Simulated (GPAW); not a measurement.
Write an ASE script for GPAW 26.7.0 that does the following.

* Task: single point
* Functional: PBE
* Potentials or basis: GPAW PAW data sets (gpaw-data 1.2.1)
* Cutoff: 600 eV
* Basis: pw
* k mesh: 8 × 8 × 7
* Occupations: fermi-dirac, width 0.05 eV
* Spin: no spin polarisation
* Maxiter: 120
* Convergence: default

The structure of NbB2 lies in NbB2.xyz:

```xyz
3
Lattice="3.0860000000 0.0000000000 0.0000000000 -1.5430000000 2.6725543961 0.0000000000 0.0000000000 0.0000000000 3.3060000000" Properties=species:S:1:pos:R:3 pbc="T T T"
Nb     0.0000000000      0.0000000000      0.0000000000
B      1.5430000002      0.8908514653      1.6530000000
B     -0.0000000002      1.7817029308      1.6530000000
```

One way to write it, as run:

run.py

```python
from ase.dft.bandgap import bandgap
from ase.io import read, write
from ase.units import GPa
from gpaw import GPAW, PW

atoms = read('NbB2.xyz')

calc = GPAW(mode=PW(600),
            xc='PBE',
            kpts={'size': (8, 8, 7), 'gamma': True},
            occupations={'name': 'fermi-dirac', 'width': 0.05},
            nbands=21,
            maxiter=120,
            txt='gpaw.txt')
atoms.calc = calc
energy = atoms.get_potential_energy()
forces = atoms.get_forces()
stress = atoms.get_stress()
calc.write('gs.gpw')
write('result.traj', atoms)
print(f'Energy: {energy:.6f} eV')
print('Forces (eV/A):')
print(forces.round(4))
print('Stress (GPa):', (stress / GPa).round(3))
print('Fermi level:', round(calc.get_fermi_level(), 4), 'eV')
print(f'Gap: {bandgap(calc)[0]:.4f} eV, direct: {bandgap(calc, direct=True)[0]:.4f} eV')
```

Potentials or basis: GPAW PAW data sets (gpaw-data 1.2.1), pw.

Run with:

```sh
$ OMP_NUM_THREADS=1 python run.py
```

Results of the run:

- Pressure: 5.2 GPa
- Band gap on the k mesh: none (metal or under the smearing width)

Caveat: the cutoff is short for stress and forces, so pressures can be off by a GPa or more.

It took 16 s on 1 thread of Arm Neoverse V1, with other jobs on the host, peak memory 0.15 GiB.
